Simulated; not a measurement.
Superlattices of relaxed bulk ZnS (F-43m, 20.16 Å³/atom, gap on the mesh 2.02 eV) and ZnSe in the same structure; m/n counts planes of the exchanged element, first for ZnS. Cell and atoms are relaxed, and the formation energy counts from both relaxed end members.

All numbers below come from an electronic-structure code, DFT PBE, scalar-relativistic, plane waves, PAW.

Cutoff 420 eV; k points 8×6×4 on the computed 12-atom cell (Γ-centred); Gaussian smearing, width 0.02 eV; no spin polarisation.

Start (5/1 along [110]):

```xyz
12
Lattice="-3.8829 0.0000 0.0000 0.0000 5.4913 0.0000 0.0000 0.0000 -11.6487" Properties=species:S:1:pos:R:3 pbc="T T T"
Zn   -3.8829    4.1184   -9.7073
S     0.0000    0.0000    0.0000
S    -1.9415    2.7456   -9.7073
Zn   -1.9415    1.3728  -11.6487
Zn   -3.8829    4.1184   -5.8244
S     0.0000    0.0000   -7.7658
S    -1.9415    2.7456   -5.8244
Zn   -1.9415    1.3728   -7.7658
Zn   -3.8829    4.1184   -1.9415
S     0.0000    0.0000   -3.8829
Se   -1.9415    2.7456   -1.9415
Zn   -1.9415    1.3728   -3.8829
```

**Question.** What does the relaxation give?

**Answer.** The free energy falls by 9 meV/atom.

- formation energy (meV/atom): 4.7
- volume (Å³/atom): 20.70
- gap on the mesh (eV): 1.69

Relaxed structure:
```xyz
12
Lattice="-3.8824 0.0000 0.0000 0.0000 5.4887 0.0000 0.0000 0.0000 -11.6547" Properties=species:S:1:pos:R:3 pbc="T T T"
Zn   -3.8824    4.0980   -9.6917
S     0.0000    0.0023    0.0527
S    -1.9412    2.7449   -9.6744
Zn   -1.9412    1.3466  -11.5649
Zn   -3.8824    4.0980   -5.8479
S     0.0000   -0.0065   -7.7698
S    -1.9412    2.7449   -5.8651
Zn   -1.9412    1.3524   -7.7698
Zn   -3.8824    4.2290   -1.9424
S     0.0000    0.0023   -3.9376
Se   -1.9412    2.7407   -1.9424
Zn   -1.9412    1.3466   -3.9746
```

It took 6.8 min on 2 threads of Intel(R) Xeon(R) Platinum 8259CL CPU @ 2.50GHz (Skylake/Cascade Lake), with other jobs on the host, peak memory 1.1 GiB.